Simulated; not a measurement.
How much do the gradients of LaP₁₂Os₄ depend on the method?

Cell: a computed structure from the Materials Project (it need not be an observed phase), atoms as given.

```cif
data_LaP12Os4
_symmetry_space_group_name_H-M 'Im-3'
_symmetry_Int_Tables_number 204
_cell_length_a 8.1046
_cell_length_b 8.1046
_cell_length_c 8.1046
_cell_angle_alpha 90.000
_cell_angle_beta 90.000
_cell_angle_gamma 90.000
loop_
_atom_site_label
_atom_site_type_symbol
_atom_site_symmetry_multiplicity
_atom_site_Wyckoff_symbol
_atom_site_fract_x
_atom_site_fract_y
_atom_site_fract_z
La La 2 a 0.0000 0.0000 0.0000
P P 24 g 0.1423 0.3565 0.5000
Os Os 8 c 0.2500 0.2500 0.2500
```

One atom of each set is listed; the run and its k-mesh use a cell of 17 atoms with edges of 7.02, 7.02, 7.02 Å.

First run. Computed with an electronic-structure code: DFT, PBE, plane waves and PAW, scalar-relativistic, 420 eV cutoff, Γ-centred 6×6×6 k-points, Fermi–Dirac smearing 0.05 eV.

```tsv
site	V_zz (10²¹ V/m²)	η
P	-5.50	0.55
Os	15.86	0.00
```

Second run. The same atoms and settings, except that the functional is r2SCAN and the cutoff is 500 eV.

(1) What does the second run give?

Results:

(1) 

```csv
site,V_zz,η,change of V_zz
P,-5.73,0.56,-0.23
Os,17.28,0.00,+1.42
```

The largest change of V_zz is on Os, from 15.86 to 17.28. In per cent, |V_zz| changes by +4 on P, +9 on Os (all sites that start above 2). Sites without a gradient aren't listed.

The run finds no gap above 0.1 eV (a metal, or nearly one), so the gradients can move by 10 % or more with the k-mesh. Spin–orbit coupling is left out, which by the program's warning shifts gradients at and beside heavy atoms such as Os by some per cent, and by up to a factor of two.

Time and hardware: of two timed runs behind this (inputs of 17 atoms), the shorter needed 22 s of wall time and the longer 38 s, on one thread of Intel Xeon 6975P-C (Granite Rapids). Launch command: `dft run input.yaml --threads 1 --pin off --max-ram 2560MiB --backend cpu --events-out ev --progress --plain --runs-dir out`. The hosts were shared, and the program was a development build.
